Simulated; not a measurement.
Input and command of a plane-wave DFT calculation:

```yaml
crystal:
  lattice:
    - [4.684, -1.698, 0.0]
    - [4.684, 1.698, 0.0]
    - [-3.83093, 0.0, 6.79326]
  atoms:
    - { symbol: Nb, position: [0.1574, 0.1574, 0.1965] }
    - { symbol: Nb, position: [0.8426, 0.8426, 0.8035] }
    - { symbol: As, position: [0.4059, 0.4059, 0.1084] }
    - { symbol: As, position: [0.5941, 0.5941, 0.8916] }
    - { symbol: As, position: [0.86, 0.86, 0.472] }
    - { symbol: As, position: [0.14, 0.14, 0.528] }
basis:
  ecutwfc: 420
kpoints:
  mp_grid: { grid: [6, 6, 4] }
hamiltonian:
  xc: pbesol
scf:
  occupations: { method: gaussian, width: 0.1 }
output:
  forces: true
  stress: true
  eigenvalues: true
```

```bash
dft run input.yaml --threads 1 --pin off --max-ram 2560MiB --backend cpu --events-out ev --progress --plain --runs-dir out
```

Processor: Intel(R) Xeon(R) Platinum 8375C CPU @ 2.90GHz (Ice Lake), 1 thread, on a host shared with other jobs.

Question: How long does it run, and how much memory does it take?

Answer: About 12 s on 1 thread of Intel(R) Xeon(R) Platinum 8375C CPU @ 2.90GHz (Ice Lake), with other jobs on the host, peak memory 0.55 GiB. It solves 52 bands at 47 k points (the mesh reduced by symmetry) with about 2131 plane waves, in 7 SCF iterations.
